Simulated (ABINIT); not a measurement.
# TaF3 (P1) in ABINIT: single point with WC

Aim: the single point of TaF3 with WC.

Program: ABINIT 10.8.3 (patched build). These are calculated values, not measurements. Logs are shortened: lines on timing, memory, paths and dates and some standing lists are left out, and cuts for length are marked. The log counts tension as positive stress, the text compression.

## (1) The crystal as given

The typed cell holds 4 atoms: a = 3.901 Å, b = 3.901 Å, c = 3.901 Å, α = 90.00°, β = 90.00°, γ = 90.00°.

## (2) Single point, WC, spin-orbit coupling, no magnetisation

File run.abi:

```
pp_dirpath "./"
pseudos "Ta.GGA_PBE-dft.xml, F.GGA_PBE-dft.xml"

acell 3.9012 3.9012 3.9012 Angstrom
rprim
     1.0000000000     0.0000000000     0.0000000000
     0.0000000000     1.0000000000     0.0000000000
     0.0000000000     0.0000000000     1.0000000000
ntypat 2
znucl 73 9
natom 4
typat 1 2 2 2
xred
     0.0567779300     0.1221193600     0.9503185000
     0.5324342400     0.9966448600     0.0775460000
     0.0735837800     0.5152033000     0.0599821900
     0.8372040400     0.8660324800     0.4121533100
chkprim 0
chksymtnons 0
tolsym 1.0e-6

ecut 16.0
pawecutdg 32.0
pawxcdev 0
pawovlp -1

kptopt 4
ngkpt 5 5 5
nshiftk 1
shiftk 0.0 0.0 0.0

ixc 23

nband 42
occopt 3
tsmear 0.05 eV

nspinor 2
nspden 1
pawspnorb 1

nstep 100
tolvrs 1.0e-9

iomode 3
prtwf 0
prtden 0
prteig 0
prtebands 0
enunit 2
```

Potentials or basis: unnamed-code PAW PBE default generated set, frozen core.

Run with:

```bash
abinit run.abi > log 2>&1
```

run.abo:

```text
[... set-up lines left out ...]
 ETOT  1  -131.40232908723    -1.314E+02 2.685E+00 2.178E+01
 ETOT  2  -132.09566916749    -6.933E-01 8.322E-02 2.517E+01
 ETOT  3  -132.04212210939     5.355E-02 7.139E-02 1.203E+00
 ETOT  4  -132.04167455502     4.476E-04 1.103E-02 6.762E-01
 ETOT  5  -132.04109993861     5.746E-04 8.679E-03 1.700E-01
 ETOT  6  -132.04087493849     2.250E-04 5.211E-03 2.486E-02
 ETOT  7  -132.04086776040     7.178E-06 3.886E-03 1.459E-03
 ETOT  8  -132.04087825604    -1.050E-05 2.408E-03 3.241E-04
 ETOT  9  -132.04087977846    -1.522E-06 1.564E-03 7.242E-05
 ETOT 10  -132.04088124966    -1.471E-06 9.500E-04 6.741E-06
 ETOT 11  -132.04088143239    -1.827E-07 7.425E-04 1.465E-06
 ETOT 12  -132.04088148347    -5.108E-08 4.068E-04 1.164E-07
 ETOT 13  -132.04088148718    -3.711E-09 3.059E-04 2.032E-08
 ETOT 14  -132.04088148795    -7.638E-10 1.612E-04 1.933E-09
 ETOT 15  -132.04088148795    -1.847E-12 1.202E-04 3.762E-10

 At SCF step   15       nres2   =  3.76E-10 < tolvrs=  1.00E-09 =>converged.

 Cartesian components of stress tensor (hartree/bohr^3)
  sigma(1 1)= -2.66065982E-04  sigma(3 2)= -4.83335047E-04
  sigma(2 2)= -2.25672925E-03  sigma(3 1)= -3.42713902E-04
  sigma(3 3)= -1.29953277E-04  sigma(2 1)=  2.21309098E-04

--- !ResultsGS
iteration_state: {dtset: 1, }
comment   : Summary of ground state results
lattice_vectors:
- [  7.3721996,   0.0000000,   0.0000000, ]
- [  0.0000000,   7.3721996,   0.0000000, ]
- [  0.0000000,   0.0000000,   7.3721996, ]
lattice_lengths: [   7.37220,    7.37220,    7.37220, ]
lattice_angles: [ 90.000,  90.000,  90.000, ] # degrees, (23, 13, 12)
lattice_volume:   4.0067408E+02
convergence: {deltae: -1.847E-12, res2:  3.762E-10, residm:  1.202E-04, diffor: null, }
etotal    :  -1.32040881E+02
entropy   :   0.00000000E+00
fermie    :   1.85016356E-01
cartesian_stress_tensor: # hartree/bohr^3
- [ -2.66065982E-04,   2.21309098E-04,  -3.42713902E-04, ]
- [  2.21309098E-04,  -2.25672925E-03,  -4.83335047E-04, ]
- [ -3.42713902E-04,  -4.83335047E-04,  -1.29953277E-04, ]
pressure_GPa:   2.6016E+01
xred      :
- [  5.6778E-02,   1.2212E-01,   9.5032E-01, Ta]
- [  5.3243E-01,   9.9664E-01,   7.7546E-02,  F]
- [  7.3584E-02,   5.1520E-01,   5.9982E-02,  F]
- [  8.3720E-01,   8.6603E-01,   4.1215E-01,  F]
cartesian_forces: # hartree/bohr
- [ -3.77315859E-02,  -2.86995584E-01,  -6.73517093E-02, ]
- [ -5.01535912E-02,   3.13452749E-02,  -7.87972909E-02, ]
- [  2.14170694E-02,   2.58159000E-01,   5.30766653E-02, ]
- [  6.64681077E-02,  -2.50869037E-03,   9.30723349E-02, ]
force_length_stats: {min:   9.85237130E-02, max:   2.97197562E-01, mean:   1.93636536E-01, }
...

 Integrated electronic density in atomic spheres:
 ------------------------------------------------
 Atom  Sphere_radius  Integrated_density
    1        2.63806         12.35358606
    2        1.81225          6.78397735
    3        1.81225          7.04222438
    4        1.81225          6.70451617

================================================================================

 ----iterations are completed or convergence reached----

 Mean square residual over all n,k,spin=   37.605E-09; max=  12.020E-05
 reduced coordinates (array xred) for    4 atoms
       0.056777930000      0.122119360000      0.950318500000
       0.532434240000      0.996644860000      0.077546000000
       0.073583780000      0.515203300000      0.059982190000
       0.837204040000      0.866032480000      0.412153310000
 rms dE/dt=  9.0552E-01; max dE/dt=  2.1156E+00; dE/dt below (all hartree)
    1       0.278202062301      2.115630641056      0.496559692070
    2       0.369779563880     -0.231241701015      0.580938803521
    3      -0.157853628630     -1.903357743516     -0.391262318558
    4      -0.489978873825      0.018336486897     -0.686118376056

 cartesian coordinates (angstrom) at end:
    1      0.22150206051600     0.47641204723200     3.70738253220000
    2      2.07713245708800     3.88811092783200     0.30252245520000
    3      0.28706504253600     2.00991111396000     0.23400251962800
    4      3.26610040084800     3.37856591097600     1.60789249297200

 cartesian forces (hartree/bohr) at end:
    1     -0.03773158594197    -0.28699558419361    -0.06735170929969
    2     -0.05015359117988     0.03134527489588    -0.07879729087097
    3      0.02141706938684     0.25815899966687     0.05307666531407
    4      0.06646810773501    -0.00250869036914     0.09307233485659
 frms,max,avg= 1.2282846E-01 2.8699558E-01  -5.057E-06  2.144E-05 -3.995E-06 h/b

 cartesian forces (eV/Angstrom) at end:
    1     -1.94023615961256   -14.75790630581975    -3.46336414260347
    2     -2.57900135158060     1.61183884185315    -4.05191961086635
    3      1.10130998790186    13.27506950949316     2.72931186704922
    4      3.41792752329130    -0.12900204552656     4.78597188642060
 frms,max,avg= 6.3160934E+00 1.4757906E+01  -2.600E-04  1.103E-03 -2.054E-04 e/A
 length scales=  7.372199562391  7.372199562391  7.372199562391 bohr
              =  3.901200000000  3.901200000000  3.901200000000 angstroms
 Fermi (or HOMO) energy (hartree) =   0.18502   Average Vxc (hartree)=  -0.35511
 Eigenvalues (hartree) for nkpt= 125  k points:
 kpt#   1, nband= 42, wtk=  0.00800, kpt=  0.0000  0.0000  0.0000 (reduced coord)
  -2.41427   -2.41427   -1.39623   -1.39623   -1.15233   -1.15233   -1.08206   -1.08206
  -0.85296   -0.85296   -0.80084   -0.80084   -0.69656   -0.69656   -0.22634   -0.22634
  -0.21369   -0.21369   -0.20809   -0.20809   -0.16909   -0.16909   -0.12724   -0.12724
  -0.10306   -0.10306   -0.04491   -0.04491   -0.02325   -0.02325    0.02311    0.02311
   0.13225    0.13225    0.18330    0.18330    0.22589    0.22589    0.24281    0.24281
   0.26023    0.26023
      occupation numbers for kpt#   1
   1.00000    1.00000    1.00000    1.00000    1.00000    1.00000    1.00000    1.00000
   1.00000    1.00000    1.00000    1.00000    1.00000    1.00000    1.00000    1.00000
   1.00000    1.00000    1.00000    1.00000    1.00000    1.00000    1.00000    1.00000
   1.00000    1.00000    1.00000    1.00000    1.00000    1.00000    1.00000    1.00000
   1.00000    1.00000    0.71796    0.71796    0.00000    0.00000    0.00000    0.00000
   0.00000    0.00000
 prteigrs : prtvol=0 or 1, do not print more k-points.

 Fermi (or HOMO) energy (eV) =   5.03455   Average Vxc (eV)=  -9.66309
 Eigenvalues (   eV  ) for nkpt= 125  k points:
 kpt#   1, nband= 42, wtk=  0.00800, kpt=  0.0000  0.0000  0.0000 (reduced coord)
 -65.69564  -65.69564  -37.99341  -37.99341  -31.35638  -31.35638  -29.44423  -29.44423
 -23.21009  -23.21009  -21.79196  -21.79196  -18.95432  -18.95432   -6.15902   -6.15902
  -5.81483   -5.81483   -5.66233   -5.66233   -4.60125   -4.60125   -3.46241   -3.46241
  -2.80438   -2.80438   -1.22202   -1.22202   -0.63273   -0.63273    0.62887    0.62887
   3.59863    3.59863    4.98783    4.98783    6.14671    6.14671    6.60707    6.60707
   7.08128    7.08128
 prteigrs : prtvol=0 or 1, do not print more k-points.

--- !EnergyTerms
iteration_state     : {dtset: 1, }
comment             : Components of total free energy in Hartree
kinetic             :  3.63703916396027E+01
hartree             :  4.36611742359756E+01
xc                  : -1.66150753809894E+01
Ewald energy        : -7.90849242011528E+01
psp_core            :  4.69310607197064E+00
local_psp           : -1.20885067721852E+02
PAW spherical_terms : -1.79625492982566E-01
internal            : -1.32040020849428E+02
'-kT*entropy'       : -8.55544848615578E-04
total_energy        : -1.32040876394277E+02
total_energy_eV     : -3.59301528782250E+03
...

--- !EnergyTermsDC
iteration_state     : {dtset: 1, }
comment             : '"Double-counting" decomposition of free energy'
band_energy         : -1.87033955563383E+01
Ewald energy        : -7.90849242011528E+01
psp_core            :  4.69310607197064E+00
xc_dc               : -4.16763613615172E+01
PAW spherical_terms :  2.73154910393879E+00
internal            : -1.32040025943099E+02
'-kT*entropy'       : -8.55544848615578E-04
total_energy_dc     : -1.32040881487948E+02
total_energy_dc_eV  : -3.59301542642834E+03
...

--- !EnergyTermsWithPAWCore
iteration_state     : {dtset: 1, }
comment             : 'Components of total free energy, including PAW core contributions'
Total energy        : -1.45753002852476E+04
Total energy DC     : -1.45753002903412E+04
Total energy (eV)   : -3.96614125713028E+05
Total energy DC (eV): -3.96614125851634E+05
...

 Cartesian components of stress tensor (hartree/bohr^3)
  sigma(1 1)= -2.66065982E-04  sigma(3 2)= -4.83335047E-04
  sigma(2 2)= -2.25672925E-03  sigma(3 1)= -3.42713902E-04
  sigma(3 3)= -1.29953277E-04  sigma(2 1)=  2.21309098E-04

-Cartesian components of stress tensor (GPa)         [Pressure=  2.6016E+01 GPa]
- sigma(1 1)= -7.82793145E+00  sigma(3 2)= -1.42202080E+01
- sigma(2 2)= -6.63952670E+01  sigma(3 1)= -1.00829911E+01
- sigma(3 3)= -3.82335741E+00  sigma(2 1)=  6.51113846E+00

== END DATASET(S) ==============================================================
================================================================================

 -outvars: echo values of variables after computation  --------
            acell      7.3721995624E+00  7.3721995624E+00  7.3721995624E+00 Bohr
           etotal     -1.3204088149E+02
            fcart     -3.7731585942E-02 -2.8699558419E-01 -6.7351709300E-02
                      -5.0153591180E-02  3.1345274896E-02 -7.8797290871E-02
                       2.1417069387E-02  2.5815899967E-01  5.3076665314E-02
                       6.6468107735E-02 -2.5086903691E-03  9.3072334857E-02
           strten     -2.6606598214E-04 -2.2567292550E-03 -1.2995327704E-04
                      -4.8333504683E-04 -3.4271390172E-04  2.2130909805E-04
           xangst      2.2150206052E-01  4.7641204723E-01  3.7073825322E+00
                       2.0771324571E+00  3.8881109278E+00  3.0252245520E-01
                       2.8706504254E-01  2.0099111140E+00  2.3400251963E-01
                       3.2661004008E+00  3.3785659110E+00  1.6078924930E+00
             xred      5.6777930000E-02  1.2211936000E-01  9.5031850000E-01
                       5.3243424000E-01  9.9664486000E-01  7.7546000000E-02
                       7.3583780000E-02  5.1520330000E-01  5.9982190000E-02
                       8.3720404000E-01  8.6603248000E-01  4.1215331000E-01
 Calculation completed.
```

Wall time 13 min (1 thread of Arm Neoverse V1, shared host); peak memory 0.49 GiB.

What came out:

| Item | Value |
| --- | --- |
| Free energy | -3593.0154 eV |
| Pressure | 26.0 GPa |
| Largest force | 15.283 eV/Å |
| Band gap on the k mesh | none (metal or under the smearing width) |

Forces in eV/Å, atoms in the order of the input:
```
Ta   -1.940 -14.758  -3.463
F    -2.579   1.612  -4.052
F     1.101  13.275   2.729
F     3.418  -0.129   4.786
```

Caveat: the atomic spheres overlap; so large a pressure means that the cell lies far from this level's equilibrium, or that cutoff or potentials fall short; the potentials were made for another functional, which shifts forces and pressure.
